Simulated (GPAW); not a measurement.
Ta3Ru:

```
CELL_PARAMETERS angstrom
0.00000 3.21829 3.21829
3.21829 0.00000 3.21829
3.21829 3.21829 0.00000
ATOMIC_POSITIONS crystal
Ta 0.50000 0.50000 0.50000
Ta 0.75000 0.75000 0.75000
Ta 0.25000 0.25000 0.25000
Ru 0.00000 0.00000 0.00000
```

The cell comes from a database or a generator and needn't be the stable form of this composition.

- Program: GPAW 26.7.0
- Task: relaxation of cell and atoms
- Functional: PBEsol
- Dispersion: D3(BJ)+ATM
- Potentials or basis: PAW data sets generated in the run's folder for this functional
- Cutoff: 600 eV
- Basis: pw
- k mesh: 7 × 7 × 7
- Occupations: fermi-dirac, width 0.05 eV
- Spin: no spin polarisation

At the start: pressure -10.1 GPa; volume 16.67 Å³/atom.

Question: Where does the relaxation end?

Answer: Over 4 steps the energy falls by 23.0 meV/atom and the volume is 15.96 Å³/atom (-4.2 %); space group Fm-3m (No. 225, to 0.05 Å).

The path:
```tsv
step	energy change (eV)	largest force (eV/Å)	pressure (GPa)	volume (Å³)
1	0.0000	0.0000	-10.15	66.67
2	-0.0417	0.0000	-7.68	65.92
3	-0.0920	0.0000	0.42	63.74
4	-0.0921	0.0000	-0.02	63.85
```

Final structure:
```
Ta Ru
1.0
     0.00000    3.17228    3.17228
     3.17228    0.00000    3.17228
     3.17228    3.17228    0.00000
Ta Ru
3 1
Cartesian
  3.1723 3.1723 3.1723
  4.7584 4.7584 4.7584
  1.5861 1.5861 1.5861
  0.0000 0.0000 0.0000
```

Caveat: the real-space grid changes only in steps as the cell moves; pairwise dispersion overbinds metals, which lowers pressure and volume.

The GPAW run behind this (4 atoms in its input) needed 2.9 min of wall time on one thread of Arm Neoverse V2. The host was shared with other jobs, which can slow a run.
